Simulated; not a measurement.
Write the native input for the program that does the following.

- Task: single point
- Functional: HSE06 form with a typed share of exact exchange
- Potentials or basis: built-in PAW
- Cutoff: 420 eV (not typed: the program's choice for these potentials)
- k mesh: 4 × 4 × 4
- Occupations: fermi-dirac, width 0.05 eV
- Spin: no spin polarisation
- Screening (1/Å): 0.2
- Share of exact exchange: 0.3

The system is MgTe.

```
Te Mg
1.0
     0.00000    2.97240    2.97240
     2.97240    0.00000    2.97240
     2.97240    2.97240    0.00000
Te Mg
1 1
Direct
  0.50000 0.50000 0.50000
  0.00000 0.00000 0.00000
```

The cell comes from a database or a generator and needn't be the stable form of this composition.

One way to write it, as run:

input

```
crystal:
  lattice:
    - [0.0, 2.97239522, 2.97239522]
    - [2.97239522, 0.0, 2.97239522]
    - [2.97239522, 2.97239522, 0.0]
  atoms:
    - { symbol: Te, position: [0.5, 0.5, 0.5] }
    - { symbol: Mg, position: [0.0, 0.0, 0.0] }
hamiltonian:
  xc: { exchange: pbe, correlation: pbe, exx: { coeff: 0.3, omega: 0.2 } }
  pseudopotentials: { kind: paw }
kpoints:
  mp_grid: { grid: [4, 4, 4] }
scf:
  occupations: { method: fermi_dirac, width: 0.05 }
output:
  forces: true
  stress: true
  eigenvalues: true
```

It gave:

```json
{
 "Pressure": "-0.2 GPa",
 "Band gap on the k mesh": "1.23 eV, indirect (least direct gap 3.25 eV)"
}
```

Caveat: the k mesh is coarse (spacing up to 0.46 Å⁻¹), so the values aren't converged, least of all with exact exchange; spin-orbit coupling is left out, which moves the levels of the heavy elements; the PAW data sets come from PBE, with cores solved anew for the run's functional, which leaves a small shift of forces and pressure; the thresholds are loose for stress.

Wall time 6.2 s on 1 × NVIDIA H100 80GB HBM3 with 2 threads of AMD EPYC 7R13 Processor (Zen 3) (shared host), peak memory 1.6 GiB.
